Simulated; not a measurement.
Crystal: I.

```
CELL_PARAMETERS angstrom
3.63503 -2.39502 0.00000
3.63503 2.39502 0.00000
0.00000 0.00000 9.79344
ATOMIC_POSITIONS crystal
I 0.64930 0.35070 0.38440
I 0.14930 0.85070 0.11560
I 0.35070 0.64930 0.61560
I 0.85070 0.14930 0.88440
```

Base run:

- Program: an electronic-structure code
- Functional: PBEsol
- Potentials or basis: all-electron LAPW, scalar-relativistic
- Cutoff: 253 eV (chosen from the basis error)
- Basis error allowed: 0.002 eV/atom
- k mesh: 7 × 7 × 3
- Occupations: fermi-dirac, width 0.05 eV
- Spin: no spin polarisation

Its results: band gap on the k mesh 1.29 eV, indirect (least direct gap 1.38 eV); pressure 0.1 GPa; largest force 0.759 eV/Å.

**Question.** The run is repeated on the same cell with these changes: functional from PBEsol to r2SCAN. What comes out?

**Answer.** Band gap on the k mesh 1.60 eV, indirect (least direct gap 1.69 eV); pressure 1.2 GPa; largest force 0.635 eV/Å.

r2SCAN gives the wider gap, since meta-GGAs in the generalised Kohn-Sham scheme recover part of the derivative discontinuity.

Caveats: spin-orbit coupling is left out, which moves the levels of the heavy elements.

A k mesh can miss the band edges.

Wall times with 4 atoms in the input: PBEsol band structure, 38 s; r2SCAN band structure, 41 s. They ran on 2 threads of Intel Xeon Platinum 8259CL (Skylake/Cascade Lake). The times give a sense of scale, and aren't a controlled comparison. The hosts were shared with other jobs. The program was a development build.
